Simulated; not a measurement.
Input for the program (plane-wave DFT, PAW):

```yaml
crystal:
  lattice:
    - [2.91612407, 0.0, 0.0]
    - [0.0, 2.91612407, 0.0]
    - [0.0, 0.0, 2.91612407]
  atoms:
    - { symbol: Si, position: [0.4777375727, 0.489993567, 0.4547241486] }
    - { symbol: Ru, position: [0.0, 0.0, 0.0] }
basis:
  ecutwfc: 420
kpoints:
  mp_grid: { grid: [12, 12, 12] }
hamiltonian:
  xc: pbe
scf:
  occupations: { method: gaussian, width: 0.1 }
output:
  forces: true
  stress: true
  eigenvalues: true
```

It can be run as
```bash
dft run input.yaml --threads 1 --pin off --backend cpu --events-out ev --progress --plain --runs-dir out  # memory cap (--max-ram) not shown
```

Computed with DFT PBE, scalar-relativistic, plane waves, PAW.

Abridged output:

```
Pseudopotentials: kind: paw
Pseudopotential: Si, paw, valence charge 4, recommended cutoff 420 eV (normal)
Pseudopotential: Ru, paw, valence charge 16, recommended cutoff 420 eV (normal)
Functional definition: PBE
Crystal: 2 atoms, lattice volume = 24.798 Å³
Basis set: ecut = 420 eV, 461 PW (Γ), exchange–correlation on 40×40×40 points (8 copies of the dense FFT grid, shifted against one another)
Bands: 14, of which v1, the nominal top of the filled ones, is band 10 counted from 1 (9 counted from 0)
Symmetry: 1 space group operations
Space group: P1 (ITA 1), of the structure as read, at distance tolerance 2.9e-5 Å
k-points: 868 of 1728 (time reversal used)
Initial density: superposition of atomic densities (neutral atoms: chi_scale 0, normalization atom), corrected by the library's trained network
Initial wavefunctions: pseudopotential atomic-orbital guess
Functional: x = pbe(κ = 0.804, μ = 0.21951497), c = pbe(β = 0.06672455)
SCF iter   1: F=—  HF=-6515.688224 eV  |F-HF|=—  |Δ(HF+E_count)|=         —  Δρ=5.46e-3  dr2=7.63e-3  ethr=1.77e-3  ⟨swp⟩=5.1  Hψ=67513  notcnv=0
SCF iter   2: F=—  HF=-6515.686487 eV  |F-HF|=—  |Δ(HF+E_count)|=   1.74e-3  Δρ=3.49e-3  dr2=3.59e-3  ethr=3.82e-5  ⟨swp⟩=1.9  Hψ=19889  notcnv=0
SCF iter   3: F=—  HF=-6515.685697 eV  |F-HF|=—  |Δ(HF+E_count)|=   7.90e-4  Δρ=3.83e-4  dr2=8.16e-6  ethr=1.79e-5  ⟨swp⟩=2.5  Hψ=17317  notcnv=0
SCF iter   4: F=—  HF=-6515.685724 eV  |F-HF|=—  |Δ(HF+E_count)|=   2.71e-5  Δρ=1.09e-4  dr2=2.33e-6  ethr=4.08e-8  ⟨swp⟩=2.0  Hψ=20459  notcnv=0
SCF iter   5: F=-6515.685724 eV  HF=-6515.685724 eV  |F-HF|=7.62e-8  |Δ(HF+E_count)|=   5.49e-7  Δρ=2.09e-5  dr2=9.34e-8  ethr=1.17e-8  ⟨swp⟩=3.0  Hψ=20016  notcnv=0
SCF iter   6: F=-6515.685724 eV  HF=-6515.685724 eV  |F-HF|=5.31e-9  |Δ(HF+E_count)|=   3.16e-8  Δρ=6.01e-6  dr2=6.67e-9  ethr=4.67e-10  ⟨swp⟩=3.0  Hψ=44302  notcnv=0
SCF 1 converged in 6 iterations: F = -6515.685724 eV  dr2 = 6.67e-9
SCF converged after 6 iterations
Free energy (F): -6515.685724 eV
Harris-Foulkes:  -6515.685724 eV  (|F-HF|=5.31e-9)
Internal energy: -6515.683842 eV  (E = F + TS)
E sigma→0 (E₀):  -6515.684783 eV
Entropy (-TS):   -0.001881 eV (-0.941 meV/atom)
Fermi energy:    19.692130 eV
--- Per-component energies (eV) ---
  E_band       = -66.562186
  E_kinetic    = 563.936186
  E_local      = -1652.132674  (includes V_loc(G=0)·N_el)
  E_nonlocal   = 368.544464
  E_hartree    = 584.515689
  E_xc         = -249.300958
  E_vxc        = -290.836899  (∫ρ·V_xc dr)
  E_paw        = -3974.146850  (= ΣΔE_a)
  E_vpaw       = -225.106366  (= ΣTr[D̂ρ^β])
  E_aug_tail   = -0.000186  (compensation charges beyond the density's cutoff)
  E_ewald      = -2157.099512
  E_smearing   = -0.001881  (= −TS)
--- Forces (eV/Å), atoms counted from 1 ---
  atom   1  Si     0.34934424     0.16063398     0.67225173
  atom   2  Ru    -0.34937584    -0.16064749    -0.67230635
--- Stress (GPa, compression-positive) ---
        7.697407       0.527428       2.228886
        0.527428       7.866537       1.009817
        2.228886       1.009817       7.176796
  P = ⅓ Tr σ = 7.5802 GPa (75.802 kbar)
--- Band table (eV; the first three rows and the last of 868) ---
  k-point 0: bands = ["-53.2789", "-23.2285", "-23.2218", "-23.2043", "6.4402", "14.4453", "14.4513", "18.6250", "18.6965", "18.7276", "22.3475", "22.3522", "22.4150", "28.9794"]
  k-point 1: bands = ["-53.2773", "-23.2345", "-23.2215", "-23.2145", "6.5752", "14.4624", "14.5008", "18.3916", "18.4227", "18.7080", "21.8844", "22.7193", "22.7513", "28.7423"]
  k-point 2: bands = ["-53.2732", "-23.2815", "-23.2186", "-23.2135", "6.9727", "14.4016", "14.6577", "17.8103", "17.8336", "18.7605", "20.9533", "23.6033", "23.6280", "27.9014"]
  k-point 867: bands = ["-53.2126", "-23.4388", "-23.4323", "-23.4136", "12.4293", "12.5189", "12.5307", "16.4795", "20.4075", "20.4190", "22.3688", "22.3895", "22.4790", "26.1023"]
```

The calculation finished and met its thresholds.

The PBE single point behind this (2 atoms in its input) took 9.1 s (wall time) on one thread (processor not recorded). The program was a development build.
